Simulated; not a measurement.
Input, command and steps of a relaxation.

```yaml
crystal:
  lattice:
    - [-2.0263678565, 2.0263678565, 3.3724799459]
    - [2.0263678565, -2.0263678565, 3.3724799459]
    - [2.0263678565, 2.0263678565, -3.3724799459]
  atoms:
    - { symbol: Sr, position: [0.0, 0.0, 0.0] }
    - { symbol: C, position: [0.4065911542, 0.4065911542, 0.0] }
    - { symbol: C, position: [0.5934088458, 0.5934088458, 0.0] }
basis:
  ecutwfc: 420
kpoints:
  mp_grid: { grid: [10, 10, 10] }
hamiltonian:
  xc: pbesol
scf:
  occupations: { method: gaussian, width: 0.02 }
output:
  forces: true
  stress: true
  eigenvalues: true
  write_density: true
  write_potential: true
  elf: true
  volumetric_format: npy
relax:
  adjacent_minimum: "off"
  f_tol: 0.005
  max_steps: 80
  cell: { stress_tol: 0.05 }
```

```bash
dft run input.yaml --threads 1 --pin off --max-ram 2560MiB --backend cpu --events-out ev --progress --plain --runs-dir out
```

Computed with DFT PBEsol, scalar-relativistic, plane waves, PAW.

Of 4 frames 3 are shown, positions in Å and forces in eV/Å; the SCF threshold varies from step to step. Steps run on the plane waves of an earlier cell, with a Pulay correction in the pressure. The basis is chosen afresh for the last frame, the zero of the energies, and at times for earlier ones too; energy and pressure step there, also at an unchanged geometry. The mark taken_back stands on steps that the optimiser undid.

```xyz
3
Lattice="-2.0264 2.0264 3.3725 2.0264 -2.0264 3.3725 2.0264 2.0264 -3.3725" Properties=species:S:1:pos:R:3:forces:R:3 pbc="T T T" step=1 free_energy_over_end_meV_per_atom=0.01 pressure_GPa=-0.07
Sr    0.0000    0.0000    0.0000    0.0000    0.0000    0.0000
C     0.0000    0.0000    2.7424    0.0000    0.0000   -0.0002
C     0.0000    0.0000    4.0025    0.0000    0.0000    0.0002
3
Lattice="-2.0234 2.0234 3.3710 2.0234 -2.0234 3.3710 2.0234 2.0234 -3.3710" Properties=species:S:1:pos:R:3:forces:R:3 pbc="T T T" step=2 free_energy_over_end_meV_per_atom=-0.06 pressure_GPa=0.09 taken_back
Sr    0.0000    0.0000    0.0000    0.0000    0.0000    0.0000
C     0.0000    0.0000    2.7409    0.0000    0.0000    0.0092
C     0.0000    0.0000    4.0010    0.0000    0.0000   -0.0092
3
Lattice="-2.0250 2.0250 3.3721 2.0250 -2.0250 3.3721 2.0250 2.0250 -3.3721" Properties=species:S:1:pos:R:3:forces:R:3 pbc="T T T" step=4 free_energy_over_end_meV_per_atom=0.00 pressure_GPa=0.00
Sr    0.0000    0.0000    0.0000    0.0000    0.0000    0.0000
C     0.0000    0.0000    2.7421    0.0000    0.0000    0.0012
C     0.0000    0.0000    4.0022    0.0000    0.0000   -0.0012
```

It took 17 s on 1 thread of Arm Neoverse V2 (shared host), peak memory 0.36 GiB.